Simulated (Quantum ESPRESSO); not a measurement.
Al2O3, 5 atoms in the cell. The typed cell holds 5 atoms: a = 3.017 Å, b = 3.017 Å, c = 7.575 Å, α = 90.00°, β = 90.00°, γ = 120.00°. The cell comes from a database or a generator and needn't be the stable form of this composition. The cell isn't the ideal one: atoms moved at random, drawn with an rms of 0.05 Å.

| Quantity | Value |
| --- | --- |
| Program | Quantum ESPRESSO 7.5 |
| Task | single point |
| Functional | PBE |
| Potentials or basis | SSSP 1.3 efficiency PBE |
| Cutoff | 748 eV |
| Density cutoff | 5987 eV |
| k mesh | 10 × 10 × 4 |
| Occupations | fermi-dirac, width 0.05 eV |
| Spin | no spin polarisation |
| Mixing beta | 0.5 |
| Most SCF iterations | 120 |
| SCF threshold | 1e-09 Ry |

Potentials or basis: SSSP 1.3 efficiency PBE.

Run with:

```sh
$ OMP_NUM_THREADS=1 pw.x -in pw.in > pw.out
```

Hardware: 1 thread of Intel(R) Xeon(R) Platinum 8488C (Sapphire Rapids), with other jobs on the host.

Question: How long does it take, and how much memory?

Answer: It took 2.7 min on 1 thread of Intel(R) Xeon(R) Platinum 8488C (Sapphire Rapids) (shared host), peak memory 0.42 GiB. Counts: scf iterations 11, k pools 1, bands 19, k points 204, g dense 62717.
